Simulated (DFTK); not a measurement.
## Dy in DFTK: convergence with smearing width

The system is Dy.

```
Dy
1.0
     3.68360    0.00000    0.00000
    -1.84180    3.19009    0.00000
     0.00000    0.00000    5.79425
Dy
2
Direct
  0.66667 0.33333 0.75000
  0.33333 0.66667 0.25000
```

The cell isn't the ideal one: cell stretched.

* Program: DFTK 0.8.2
* Task: convergence study
* Functional: PBE
* Potentials or basis: PseudoDojo 0.4 nc-sr-04-3plus (PBE, 4f in the core)
* Cutoff: 626 eV
* k mesh: 4 × 4 × 2
* Occupations: fermi-dirac, width 0.5 eV
* Spin: no spin polarisation

These are the settings of the first run; the series varies smearing width, with any setting tied to it.

Hardware: 1 thread of AMD EPYC 9R45 96-Core Processor (Zen 5) (shared host).

```tsv
smearing width	energy less the tightest run, at zero smearing (meV/atom)	SCF cycles
0.5 eV	-78.57	10
0.3 eV	-42.01	9
0.2 eV	-24.39	9
0.1 eV	-8.79	10
0.05 eV	-3.44	10
0.025 eV	-0.92	10
0.01 eV	0.00	11
```

Against the tightest run, the energy stays within 1 meV/atom from 0.025 eV on. Narrower smearing needs a denser k mesh, so at a fixed mesh the narrowest width isn't the most accurate. The tightest run that finished is the yardstick and may itself not be fully converged.

Caveat, for the tightest run too: the k mesh is coarse (spacing up to 0.54 Å⁻¹), so the values aren't converged; the 4f electrons are frozen in the core as for a trivalent ion, so they carry no moment and show no levels. Spin-orbit coupling is left out, which matters for the levels of Dy.

Run times: 7 timed runs behind this took 6.4 to 9.1 s of wall time each (median 7 s), on one thread of AMD EPYC 9R45 (Zen 5). Launch command: `julia --threads=1 run.jl`. The machines were shared, so the times are rough.
